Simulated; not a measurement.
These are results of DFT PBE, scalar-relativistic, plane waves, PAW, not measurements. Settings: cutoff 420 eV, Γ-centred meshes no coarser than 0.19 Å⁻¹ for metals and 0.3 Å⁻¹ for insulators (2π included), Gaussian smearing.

Temperature and zero-point effects are left out. The comparison covers the computed candidates alone. The k mesh leaves about 4 meV/atom of noise in metals. No run is spin-polarised.

4 distinct structures were compared, and 2 of them are shown here.

(1) Order these relaxed structures of Ti₂Ga by energy, lowest first, with the energy over the lowest of them.
A.

```xyz
3
Lattice="0.0000 3.0437 3.0437 3.0437 0.0000 3.0437 3.0437 3.0437 0.0000" Properties=species:S:1:pos:R:3 pbc="T T T"
Ti    1.5219    1.5219    1.5219
Ti    4.5656    4.5656    4.5656
Ga    0.0000    0.0000    0.0000
```

B.

```xyz
6
Lattice="4.5299 0.0000 0.0000 -2.2650 3.9230 0.0000 0.0000 0.0000 5.4702" Properties=species:S:1:pos:R:3 pbc="T T T"
Ti    0.0000    2.6153    4.1026
Ti    2.2650    1.3077    1.3675
Ti    0.0000    0.0000    0.0000
Ti    0.0000    0.0000    2.7351
Ga    0.0000    2.6153    1.3675
Ga    2.2650    1.3077    4.1026
```

Answers

(1) B (0 meV/atom), A (424 meV/atom).

Time and hardware: 7 of the runs behind this (PBE cell relaxation; inputs of 3 to 6 atoms) needed 26 s to 4.2 min of wall time each (median 1.8 min), on 1 to 2 threads of various AMD EPYC and Arm Neoverse processors (where recorded). Some hosts were shared, so the times are rough. The program was a development build.
